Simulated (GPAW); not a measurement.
# SnAs: band structure with r2SCAN

The system is SnAs.

```
CELL_PARAMETERS angstrom
0.00000 2.84050 2.84050
2.84050 0.00000 2.84050
2.84050 2.84050 0.00000
ATOMIC_POSITIONS crystal
Sn 0.00000 0.00000 0.00000
As 0.50000 0.50000 0.50000
```

```
Program                   : GPAW 26.7.0
Task                      : band structure
Functional                : r2SCAN
Potentials or basis       : GPAW PAW data sets (gpaw-data 1.2.1)
Cutoff                    : 600 eV
Basis                     : pw
k mesh                    : 6 × 6 × 6
Occupations               : fermi-dirac, width 0.05 eV
Spin                      : spin-orbit coupling, no magnetisation
Maxiter                   : 150
Band path                 : GXWKGLUWLK,UX
Band points               : 80
spin axis theta (degrees) : 90
spin axis phi (degrees)   : 45
Soc after scf             : second variation without the xc potential
```

* Pressure: 2.4 GPa
* Band gap along the path: none (metal or under the smearing width)

Levels at the corners of the path, in eV from the Fermi level:
```csv
point,band 16,band 17,band 18,band 19,band 20,band 21
Γ,-1.32,-0.85,-0.85,-0.85,-0.85,5.69
X,-5.29,-3.47,-3.47,-3.19,-3.19,3.33
W,-4.94,-4.88,-4.88,1.27,1.27,2.71
K,-5.40,-2.66,-2.66,-1.52,-1.52,5.21
Γ,-1.32,-0.85,-0.85,-0.85,-0.85,5.69
L,-0.58,-0.39,-0.39,1.30,1.30,1.75
U,-5.40,-2.66,-2.66,-1.52,-1.52,5.21
W,-4.94,-4.88,-4.88,1.27,1.27,2.71
L,-0.58,-0.39,-0.39,1.30,1.30,1.75
K,-5.40,-2.66,-2.66,-1.52,-1.52,5.21
U,-5.40,-2.66,-2.66,-1.52,-1.52,5.21
X,-5.29,-3.47,-3.47,-3.19,-3.19,3.33
```

It took 2.7 min on 1 thread of Arm Neoverse V1, with other jobs on the host, peak memory 0.4 GiB.

Caveat: spin-orbit coupling was added after a scalar SCF, so levels and gaps hold it while energy, forces, pressure and moments don't; this program's spin-orbit splittings come out too wide for heavy elements; the PAW data sets were made with another functional, which shifts forces and pressure a little.
